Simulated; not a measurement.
**Pressure against volume: GaNi**

```cif
data_structure
_symmetry_space_group_name_H-M 'Pm-3m'
_symmetry_Int_Tables_number 221
_cell_length_a 2.8776
_cell_length_b 2.8776
_cell_length_c 2.8776
_cell_angle_alpha 90.000
_cell_angle_beta 90.000
_cell_angle_gamma 90.000
_cell_volume 23.83
loop_
_atom_site_label
_atom_site_type_symbol
_atom_site_symmetry_multiplicity
_atom_site_Wyckoff_symbol
_atom_site_fract_x
_atom_site_fract_y
_atom_site_fract_z
_atom_site_occupancy
Ga1 Ga 1 a 0.00000 0.00000 0.00000 1
Ni1 Ni 1 b 0.50000 0.50000 0.50000 1
```

The runs use the primitive cell with vectors (2.878, 0.000, 0.000), (0.000, 2.878, 0.000), (0.000, 0.000, 2.878) Å, to which the k mesh refers.

The cell is the one relaxed in the Materials Project (mp-1941), not relaxed further here; entries there can be hypothetical.

Spin polarisation is left out, and whether a magnetic state lies lower isn't shown here.

All numbers are computed: DFT, PBE, all-electron LAPW, scalar-relativistic; DFT, PBE, PAW with the program's default frozen-core files, scalar-relativistic.

For LAPW: a Γ-centred 14×14×14 k mesh, Fermi–Dirac smearing of 0.05 eV, basis error target 0.25 meV/atom, no spin polarisation. PAW takes a cutoff of 420 eV at this cell. The runs share mesh, smearing and spin set-up. Plane-wave (PAW) pressures include the program's estimate of the Pulay term.

The cell above is scaled evenly, with fractional coordinates and shape held.

```json
{"V/V(cell)": "0.9405", "V (Å³/atom)": "11.205", "P, LAPW (GPa)": "20.36", "P, PAW (GPa)": "20.28"}
{"V/V(cell)": "0.9800", "V (Å³/atom)": "11.676", "P, LAPW (GPa)": "11.11", "P, PAW (GPa)": "11.05"}
{"V/V(cell)": "1.0000", "V (Å³/atom)": "11.914", "P, LAPW (GPa)": "7.15", "P, PAW (GPa)": "7.10"}
{"V/V(cell)": "1.0200", "V (Å³/atom)": "12.152", "P, LAPW (GPa)": "3.62", "P, PAW (GPa)": "3.57"}
{"V/V(cell)": "1.0600", "V (Å³/atom)": "12.629", "P, LAPW (GPa)": "-2.36", "P, PAW (GPa)": "-2.40"}
```

Problem. What do Birch–Murnaghan fits to the pressures give?

Solution. LAPW: V0 = 12.43 Å³/atom, B0 = 153 GPa, B0′ = 4.8; PAW: V0 = 12.42 Å³/atom, B0 = 153 GPa, B0′ = 4.8.

PAW's V0 lies -0.03 % from the all-electron value and its B0 0.0 %. Symmetry fixes shape and coordinates here, so this is the relaxed modulus.

Run times: 10 timed runs behind this (inputs of 2 atoms) took 5 to 47 s of wall time each (median 30 s), on one thread of Arm Neoverse V1. Launch command: `dft run input.yaml --threads 1 --pin off --max-ram 2048MiB --backend cpu --events-out ev --progress --plain --runs-dir out`. The hosts were shared with other jobs. The program was a development build.
